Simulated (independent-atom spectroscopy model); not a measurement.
k-ratios are calculated against notional pure-element standards by Monte Carlo with 8000 tracks; absorption is included, secondary fluorescence is not, and H to Be give no line.

Problem. At 25 keV and take-off angle 52.5° a compound of density 3.352 g/cm³ gives the k-ratios Ca Kα 0.140, Zr Lα 0.392, S Kα 0.277. It holds only these elements. What is its simplest formula?

Solution. The composition follows by iterating the matrix correction: CaZrS₃, with mass fractions Ca 17.6 %, Zr 40.1 %, S 42.3 %. The matrix corrections, mass fraction over k-ratio, are Ca 1.26, Zr 1.02, S 1.53; the escaping fractions of the generated X-rays are Ca 0.70, Zr 0.75, S 0.53.

Run: 4.1 s of CPU time on 1 thread of Intel(R) Xeon(R) Processor @ 2.60GHz (shared host), peak memory 0.87 GiB. The time includes the standards where they had not yet been cached.
